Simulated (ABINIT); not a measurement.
**FeO (Wuestite) in ABINIT: convergence with cutoff**

Input of the first run (cutoff 10.5 Ha); the others differ in this setting and in those tied to it:

File run.abi:

```
# Pseudopotentials
pp_dirpath "./"
pseudos "Fe.GGA_PBE-JTH.xml, O.GGA_PBE-JTH.xml"

# Structure
acell 3*1.0 Angstrom
rprim
     1.5188209023     0.8768916568     2.5195772846
    -1.5188209023     0.8768916568     2.5195772846
     0.0000000000    -1.7537833136     2.5195772846
ntypat 2
znucl 26 8
natom 2
typat 1 2
xcart
     0.0000000000     0.0000000000     0.0000000000
     0.0000000000     0.0000000000     3.7793659269 Angstrom

# Plane-wave basis
ecut 285.719556 eV
pawecutdg 63.6
pawxcdev 0

# k points
kptopt 1
ngkpt 7 7 7
nshiftk 1
shiftk 0.0 0.0 0.0

# Exchange and correlation
ixc -106131

# Bands and occupations
nband 16
occopt 7
tsmear 0.05 eV

# Spin
nsppol 2
spinat
     0.0000000000     0.0000000000     3.0000000000
     0.0000000000     0.0000000000     0.0000000000

# SCF cycle
nstep 100
tolvrs 1.0e-9

# Output
iomode 3
prtwf 0
prtden 0
prteig 0
prtebands 0
enunit 1
```

Potentials or basis: JTH PAW PBE v2.0.

Run with:

```console
$ abinit run.abi > log 2>&1
```

Hardware: 1 thread of Arm Neoverse V1, with other jobs on the host.

```csv
cutoff,"energy less the tightest run, at zero smearing (meV/atom)",SCF cycles,CPU time (s),peak memory (GiB)
10.5 Ha,1951.80,47,78,0.12
13 Ha,not converged,-,-,-
15.5 Ha,201.09,45,110,0.13
18 Ha,63.29,24,65,0.14
22 Ha,0.00,34,120,0.14
26 Ha,not converged,-,-,-
30 Ha,not converged,-,-,-
35 Ha,not converged,-,-,-
41.5 Ha,not converged,-,-,-
```

Not settled before the last step: the energy (to 1 meV/atom). The tightest run that finished is the yardstick and may itself not be fully converged.

Caveat, for the tightest run too: the k mesh is coarse (spacing up to 0.36 Å⁻¹), so the values aren't converged; a cell with one magnetic atom can't hold antiferromagnetic order, which such compounds often take.
